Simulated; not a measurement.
**Cutoff convergence: PbSO3**

System: PbSO₃ (parent space group No. 11, strained and rattled), 10 atoms in the cell.

```xyz
10
Lattice="4.3382 0.0570 -0.0451 0.0674 5.2164 0.0164 -1.7865 -0.0037 6.0893" Properties=species:S:1:pos:R:3 pbc="T T T"
Pb   -0.1158    0.4980    2.1341
Pb    2.2383    3.1784    4.7508
S     2.0483    3.1564    1.3829
S     0.1120    0.4132    5.3695
O     0.5474    3.1619    1.2405
O     1.5559    0.5226    5.5427
O     2.1876    2.0082    2.3404
O    -0.1360    4.5613    4.5114
O    -0.1727    1.7291    4.4748
O     2.3142    4.2936    2.3252
```

These are results of an electronic-structure code, r²SCAN, plane waves, PAW datasets (generated hard set), not measurements.

k-mesh 3×2×2 Γ-centred; Fermi–Dirac smearing of 0.15 eV; no spin polarisation; no spin–orbit coupling.

```json
{"cutoff (eV)": "600", "E − E(top) (meV/atom)": "3.3", "pressure at fixed basis (GPa)": "12.78", "corrected pressure (GPa)": "12.91", "rms force change (meV/Å)": "6.4"}
{"cutoff (eV)": "700", "E − E(top) (meV/atom)": "1.7", "pressure at fixed basis (GPa)": "12.83", "corrected pressure (GPa)": "12.90", "rms force change (meV/Å)": "2.5"}
{"cutoff (eV)": "850", "E − E(top) (meV/atom)": "0.0", "pressure at fixed basis (GPa)": "12.84", "corrected pressure (GPa)": "12.89", "rms force change (meV/Å)": "0.0"}
```

Against the 850 eV run, no lower cutoff brings the total energy within 1 meV/atom. Forces lie within 20 meV/Å (rms) from 600 eV on. The pressure at a fixed basis moves by -0.06 GPa at 600 eV.

The k-mesh is coarse, so these values belong to this mesh and can lie far from the converged ones. Spin–orbit coupling is left out, which matters for 6p elements such as Tl, Pb and Bi. Potentials made with PBE were used with another functional.
